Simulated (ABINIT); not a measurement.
**HgS: optical spectrum with PBE**

Crystal: HgS.

```
CELL_PARAMETERS angstrom
0.00000 2.92585 2.92585
2.92585 0.00000 2.92585
2.92585 2.92585 0.00000
ATOMIC_POSITIONS crystal
Hg 0.00000 0.00000 0.00000
S 0.75000 0.75000 0.75000
```

Measurements of this composition are mostly on another form, of space group No. 152.

| Item | Value |
| --- | --- |
| Program | ABINIT 10.8.3 (patched build) |
| Task | optical spectrum |
| Functional | PBE |
| Potentials or basis | PseudoDojo NC FR PBE v0.4 standard |
| Cutoff | 789 eV |
| k mesh | 6 × 6 × 6, with 4 shifts |
| Occupations | fermi-dirac, width 0.05 eV |
| Spin | spin-orbit coupling, no magnetisation |
| Bands in the sums | 38 |
| Broadening (eV) | 0.1 |
| Scissor shift (eV) | 0 |
| Tensor components | [11] |

The pressure is 3.2 GPa.

Dielectric function (mean over the directions given):
| energy (eV) | real part | imaginary part |
| --- | --- | --- |
| 0.33 | 15.46 | 2.42 |
| 0.98 | 7.96 | 1.39 |
| 1.63 | 8.08 | 8.14 |
| 2.29 | 8.78 | 2.72 |
| 2.94 | 4.18 | 8.02 |
| 3.70 | 5.48 | 4.75 |
| 4.35 | 3.60 | 4.67 |
| 5.01 | 6.73 | 5.85 |
| 5.66 | 2.60 | 7.31 |
| 6.31 | 3.35 | 5.68 |
| 7.08 | -0.48 | 8.41 |
| 7.73 | -0.56 | 7.40 |
| 8.38 | -1.55 | 4.17 |
| 9.03 | -1.58 | 2.99 |
| 9.69 | -1.26 | 2.39 |
| 10.45 | -0.80 | 2.22 |
| 11.10 | -0.87 | 1.80 |
| 11.76 | -0.69 | 1.54 |
| 12.41 | -0.36 | 1.51 |
| 13.06 | -0.69 | 1.37 |
| 13.82 | -0.58 | 1.02 |
| 14.48 | -0.36 | 0.88 |
| 15.13 | -0.22 | 0.74 |
| 15.78 | -0.18 | 0.64 |
| 16.44 | 0.01 | 0.53 |
| 17.20 | 0.18 | 0.78 |
| 17.85 | 0.02 | 0.82 |
| 18.50 | -0.08 | 0.56 |
| 19.16 | -0.07 | 0.60 |
| 19.92 | -0.13 | 0.36 |

Wall time 25 min on 1 thread of Intel(R) Xeon(R) Processor @ 2.70GHz, on a shared host, peak memory 3 GiB.

Caveat: the intraband (Drude) term is left out; spectra need much finer meshes, so this one isn't converged; independent-particle spectra lack excitons.
